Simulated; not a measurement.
Polymorphs of Al3FeSi2

Theory: DFT PBE, scalar-relativistic, plane waves, PAW. Settings: cutoff 420 eV, Γ-centred meshes spaced at most about 0.3 Å⁻¹, and about 0.25 Å⁻¹ or finer for metals (2π included), Gaussian smearing. Spin is collinear in cells that carry moments; the others ran without spin or lost their moments.

The zero of energy is the elements' standard structures at the same level; no fitted shifts are applied.

These are static total energies at zero pressure. Larger cells and other orderings weren't all tried, so the list isn't exhaustive. The magnetic state reached may not be the lowest.

Invented guesses and database cells were relaxed alike, and ends that match in structure, energy and magnetic state were merged. ΔE counts from the first row. Coordination counts Si atoms around Al and Fe (those within 1.25 times the shortest such distance or 1.15 times the sum of covalent radii, 1.27 where that leaves under three; a plus sign parts nearer from farther groups; the shortest distance is added where it exceeds 1.18 times the sum of covalent radii; a slash parts the counts of unlike sites). The ends were matched against large subsets of the Crystallography Open Database and the Materials Project, so a missing match doesn't prove that a structure is unreported.

```json
{"#": "1", "reached from": "a Materials Project cell", "type and space group": "I4cm (No. 108)", "atoms": "12", "Å³/atom": "14.6", "coordination": "Al 4, Fe 4", "ΔE (meV/atom)": "0", "gap on mesh (eV)": "0.00", "moments": "none", "in databases": "Materials Project", "checks": "no imaginary mode at Γ (other wave vectors untested)"}
{"#": "2", "reached from": "random cell", "type and space group": "Cmmm (No. 65)", "atoms": "6", "Å³/atom": "14.3", "coordination": "Al 2+4/6, Fe 4", "ΔE (meV/atom)": "324", "gap on mesh (eV)": "0.00", "moments": "parallel, 1.6 μB", "in databases": "no match", "checks": "-"}
{"#": "3", "reached from": "random cell", "type and space group": "P-6m2 (No. 187)", "atoms": "6", "Å³/atom": "23.4", "coordination": "Al 1/2+6 from 5.1 Å, Fe 6", "ΔE (meV/atom)": "946", "gap on mesh (eV)": "0.00", "moments": "parallel, 1.0 μB", "in databases": "no match", "checks": "-"}
{"#": "4", "reached from": "random cell", "type and space group": "P6/mmm (No. 191)", "atoms": "6", "Å³/atom": "27.1", "coordination": "Al 2, Fe 6+12 from 4.9 Å", "ΔE (meV/atom)": "1360", "gap on mesh (eV)": "0.00", "moments": "parallel, 3.3 μB", "in databases": "no match", "checks": "-"}
```

The lowest: Space group I4cm (No. 108), tetragonal, a = 6.060 Å, c = 9.541 Å. Al on a site of symmetry 4 is surrounded by 2 Fe at 2.32–2.45 Å, 4 Al at 2.67 Å and 4 Si at 2.69 Å; Al on a site of symmetry m is surrounded by 2 Fe at 2.50 Å, 4 Si at 2.59–2.78 Å, 3 Al at 2.67–2.76 Å and 4 Al at 3.22 Å; Fe is surrounded by 6 Al at 2.32–2.50 Å and 4 Si at 2.51 Å; around Si lie 2 Fe at 2.51 Å, 1 Si at 2.51 Å and 6 Al at 2.59–2.78 Å. Its energy over the elements is −0.23 eV/atom. It lies below the elements, which doesn't yet make it stable against other compounds or structures. Materials Project cells can be hypothetical, and an observed structure of this formula, if there is one, may be missing.

```
CELL_PARAMETERS angstrom
-3.02978 3.02978 4.77065
3.02978 -3.02978 4.77065
3.02978 3.02978 -4.77065
ATOMIC_POSITIONS crystal
Al 0.49783 0.49783 0.00000
Al 0.99783 0.99783 0.00000
Al 0.48366 0.30615 0.50000
Al 0.80615 0.98366 0.50000
Al 0.98366 0.48366 0.17750
Al 0.30615 0.80615 0.82249
Fe 0.75434 0.75434 0.00000
Fe 0.25434 0.25434 0.00000
Si 0.50058 0.70744 0.50000
Si 0.20744 0.00058 0.50000
Si 0.00058 0.50058 0.79315
Si 0.70744 0.20744 0.20685
```

The second: Space group Cmmm (No. 65), orthorhombic, a = 4.776 Å, b = 7.734 Å, c = 4.652 Å. Al on a site of symmetry m2m is surrounded by 1 Fe at 2.55 Å, 5 Al at 2.62–2.69 Å, 2 Si at 2.67 Å, 2 Fe at 2.72 Å and 4 Si at 3.33 Å; Al on a site of symmetry mmm has 6 Si at 2.62–2.69 Å, 4 Al at 2.67 Å and 4 Fe at 3.33 Å; around Si lie 1 Si at 2.50 Å, 5 Al at 2.62–2.69 Å, 2 Fe at 2.64 Å, 2 Si at 2.75 Å and 4 Al at 3.33 Å; Fe has 2 Al at 2.55 Å, 4 Si at 2.64 Å, 4 Al at 2.72 Å and 4 Al at 3.33 Å. Counting Si atoms around Al and Fe, the first has Al 4, Fe 4 and the second has Al 2+4/6, Fe 4. The first and the second both hold Si–Si pairs. Shaken at random and relaxed again, row 1 came back. Cells without such a test can be saddle points.

```
CELL_PARAMETERS angstrom
2.38804 -3.86679 0.00000
2.38804 3.86679 0.00000
0.00000 0.00000 4.65176
ATOMIC_POSITIONS crystal
Al 0.33029 0.66971 0.50000
Al 0.66971 0.33029 0.50000
Al 0.50000 0.50000 0.00000
Si 0.16143 0.83857 0.00000
Si 0.83857 0.16143 0.00000
Fe 0.00000 0.00000 0.50000
```

Some structure types and database cells were kept out of the candidates from the start, so a known form may be missing.
